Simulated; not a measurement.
The system is TlBr.

```xyz
2
Lattice="0.0000 3.3420 3.3420 3.3420 0.0000 3.3420 3.3420 3.3420 0.0000" Properties=species:S:1:pos:R:3 pbc="T T T"
Tl    0.0000    0.0000    0.0000
Br    3.3420    3.3420    3.3420
```

The cell comes from a database or a generator and needn't be the stable form of this composition.

| Item | Value |
| --- | --- |
| Program | unnamed code |
| Task | relaxation of cell and atoms |
| Functional | revPBE |
| Potentials or basis | all-electron LAPW, scalar-relativistic |
| Basis error allowed | 0.001 eV/atom |
| k mesh | 7 × 7 × 7 |
| Occupations | fermi-dirac, width 0.05 eV |
| Spin | no spin polarisation |

At the start: volume 37.33 Å³/atom.

Q: Where does the relaxation end?

A: Over 5 steps the energy falls by 24.9 meV/atom and the volume is 41.95 Å³/atom (+12.4 %); space group Fm-3m (No. 225, to 0.05 Å).

Step by step:
```csv
step,energy change (eV),largest force (eV/Å),volume (Å³)
1,0.0000,0.0000,74.66
2,-0.0380,0.0000,79.18
3,-0.0494,0.0000,83.01
4,-0.0498,0.0000,83.90
5,-0.0498,0.0000,83.90
```

Final structure:
```yaml
crystal:
  lattice:
    - [0.00000, 3.47467, 3.47467]
    - [3.47467, 0.00000, 3.47467]
    - [3.47467, 3.47467, 0.00000]
  atoms:
    - { symbol: Tl, position: [0.00000, 0.00000, 0.00000] }
    - { symbol: Br, position: [0.50000, 0.50000, 0.50000] }
```

Cost: the revPBE cell relaxation behind this (2 atoms in its input) took 21 s of wall time on one thread of Arm Neoverse V1, with a peak memory of 0.29 GiB. Launch command: `dft run input.yaml --threads 1 --pin off --max-ram 3072MiB --backend cpu --events-out ev --progress --plain --runs-dir out`. The host was shared with other jobs. The program was a development build.
